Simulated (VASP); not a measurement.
Set up this calculation in VASP 6.6.1, as the native input.

| Item | Value |
| --- | --- |
| Task | single point |
| Functional | PBE |
| Potentials or basis | VASP PAW PBE potentials, release 64 (K_sv, Li_sv, S) |
| Cutoff | 520 eV |
| k mesh | 3 × 3 × 3 |
| Occupations | fermi-dirac, width 0.01 eV |
| Spin | no spin polarisation |
| Dipole correction | no |
| Further INCAR settings | LREAL = Auto; ALGO = Normal; EDIFF = 1e-06; NBANDS = 69 |

The structure of KLi15S8 (a cell with a defect) lies in POSCAR:

```
KLi15S8
1.0
    0.0000000000      5.6890000000      5.6890000000
    5.6890000000      0.0000000000      5.6890000000
    5.6890000000      5.6890000000      0.0000000000
K Li S
1 15 8
Direct
    0.1250000000      0.1250000000      0.1250000000
    0.1219908430      0.1219908430      0.6280091570
    0.1219908430      0.6280091570      0.1219908430
    0.1219908430      0.6280091570      0.6280091570
    0.6280091570      0.1219908430      0.1219908430
    0.6280091570      0.1219908430      0.6280091570
    0.6280091570      0.6280091570      0.1219908430
    0.6250000000      0.6250000000      0.6250000000
    0.3750000000      0.3750000000      0.3750000000
    0.3816340946      0.3816340946      0.8683659054
    0.3816340946      0.8683659054      0.3816340946
    0.3816340946      0.8683659054      0.8683659054
    0.8683659054      0.3816340946      0.3816340946
    0.8683659054      0.3816340946      0.8683659054
    0.8683659054      0.8683659054      0.3816340946
    0.8750000000      0.8750000000      0.8750000000
   -0.0107043613     -0.0107043613     -0.0107043613
   -0.0107043613     -0.0107043613      0.5321130838
   -0.0107043613      0.5321130838     -0.0107043613
    0.0008982856      0.4997005715      0.4997005715
    0.5321130838     -0.0107043613     -0.0107043613
    0.4997005715      0.0008982856      0.4997005715
    0.4997005715      0.4997005715      0.0008982856
    0.4997005715      0.4997005715      0.4997005715
```

One way to write it, as run:

INCAR

```
PREC = Accurate
ENCUT = 520
EDIFF = 1E-6
ISMEAR = -1
SIGMA = 0.01
LREAL = Auto
LASPH = T
NELM = 100
ALGO = Normal
ISIF = 2
LWAVE = F
LCHARG = T
GGA = PE
LELF = T
LVHAR = T
NBANDS = 69
```

KPOINTS

```
regular mesh
0
Gamma
  3 3 3
```

Potentials or basis: VASP PAW PBE potentials, release 64 (K_sv, Li_sv, S).

Command:

```bash
$ cat potpaw_PBE.64/K_sv/POTCAR potpaw_PBE.64/Li_sv/POTCAR potpaw_PBE.64/S/POTCAR > POTCAR
$ mpirun -np 1 vasp_std > vasp.out
```

It gave:

- Largest force: 0.007 eV/Å
- Band gap on the k mesh: 3.35 eV, direct

It took 4.8 min on 1 thread of AMD EPYC 7R43 64-Core Processor (Zen 3), on a shared host, peak memory 0.45 GiB.
